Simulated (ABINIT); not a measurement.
## Sb in ABINIT: the effect of functional

Crystal: Sb.

```
CELL_PARAMETERS angstrom
-1.87134 1.87134 1.87134
1.87134 -1.87134 1.87134
1.87134 1.87134 -1.87134
ATOMIC_POSITIONS crystal
Sb 0.00000 0.00000 0.00000
```

This isn't the form of Sb at room conditions, which is rhombohedral.

Alike in all runs:

```yaml
Program: ABINIT 10.8.3 (patched build)
Task: equation of state
k_mesh: 10 × 10 × 10
Occupations: fermi-dirac, width 0.05 eV
Spin: no spin polarisation
```

**Question.** One run gave: V0 of scaled cells 26.22 Å³/atom; B0 67 GPa. Which functional did it use?
A. LDA
B. PBEsol
C. r2SCAN

**Answer.** B.

| functional | potentials or basis | cutoff | V0 of scaled cells (Å³/atom) | B0 (GPa) |
| --- | --- | --- | --- | --- |
| LDA | JTH PAW LDA v2.0 | 435 eV | 25.73 | 70 |
| PBEsol | JTH PAW PBE v2.0 | 435 eV | 26.22 | 67 |
| r2SCAN | JTH PAW PBE v2.0 | 517 eV | 27.28 | 62 |

Caveats: pressures at fixed basis lie under the slope of the energies; the PAW data sets were made with another functional, which shifts forces and pressure a little (some runs).

Runs at the PBE level aren't shown here.

Wall time of the runs: LDA equation of state, 38 s; PBEsol equation of state, 53 s; r2SCAN equation of state, 3.1 min. They ran on one thread of Arm Neoverse V2. Launch command: `abinit run.abi > log 2>&1`. The times give a sense of scale, and aren't a controlled comparison. The hosts were shared with other jobs, which can slow a run.
